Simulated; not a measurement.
**SrHfO3: which input changes reach the field gradients?**

Cell: a Materials Project structure (computed, not necessarily an observed phase), atoms as given.

```cif
data_SrHfO3
_symmetry_space_group_name_H-M 'Cmcm'
_symmetry_Int_Tables_number 63
_cell_length_a 8.1114
_cell_length_b 8.2005
_cell_length_c 8.1593
_cell_angle_alpha 90.000
_cell_angle_beta 90.000
_cell_angle_gamma 90.000
loop_
_atom_site_label
_atom_site_type_symbol
_atom_site_symmetry_multiplicity
_atom_site_Wyckoff_symbol
_atom_site_fract_x
_atom_site_fract_y
_atom_site_fract_z
Sr1 Sr 4 c 0.5000 0.5095 0.7500
Sr3 Sr 4 c 0.5000 0.0066 0.7500
Hf Hf 8 d 0.2500 0.7500 0.0000
O9 O 8 g 0.7071 0.7466 0.7500
O13 O 8 f 0.5000 0.2810 0.5419
O17 O 8 e 0.2830 0.0000 0.0000
```

One atom of each set is listed; the run and its k-mesh use a cell of 20 atoms with edges of 5.77, 5.77, 8.16 Å.

Reference run. Computed with an electronic-structure code: DFT, PBE, plane waves and PAW, scalar-relativistic, 420 eV cutoff, Γ-centred 4×4×3 k-points, Fermi–Dirac smearing 0.02 eV.

It gives V_zz (10²¹ V/m²) Sr1 -7.98 (η 0.53), Hf -1.43 (η 0.03), O13 1.06 (η 0.08), among others. Each of these runs changes the input as listed (caps on SCF iterations aside):

A. accuracy: not typed → high; basis.xc_grid: not typed → 4
B. scf.algorithm: not typed → density_mixing; kpoints.mp_grid.grid: [4, 4, 3] → [1, 1, 1]; scf.occupations.width: 0.02 → not typed; scf.occupations.method: fermi_dirac → tetrahedron

Task: How does each run end, and how far do the gradients move?

Result: 

```tsv
run	Sr1 V_zz (η)	Hf V_zz (η)	O13 V_zz (η)	largest change of a gradient tensor, all atoms	note
A	-7.98 (0.53)	-1.43 (0.03)	1.06 (0.08)	0.00	converged
B	-10.43 (0.42)	-5.11 (0.44)	2.85 (0.38)	5.54	converged; mesh coarser than the reference's; on Hf the largest value lies along another axis
```

Run B moves them most, on Sr1 (V_zz from -7.98 to -10.43); against its own size the tensor moves most on Hf among sites above 0.3 (by 5.08, V_zz from -1.43 to -5.11).

In run B the shift comes from kpoints.mp_grid.grid: the other keys steer the path to self-consistency or leave the density as it is (the gap is far wider than the smearing).

On the reference run: At this cell the PBE pressure is 6 GPa, so with PBE the cell would grow if it were relaxed. The entry's cell may itself be off. Without spin–orbit coupling the gradients at and beside Hf can be off by some per cent, at some sites by more.

Time and hardware: 3 timed runs behind this (inputs of 20 atoms) needed 7.5 to 65 s of wall time each, on one thread of Arm Neoverse V2. Launch command: `dft run input.yaml --threads 1 --pin off --max-ram 3072MiB --backend cpu --events-out ev --progress --plain --runs-dir out`. The hosts were shared, so the times are rough. The program was a development build.
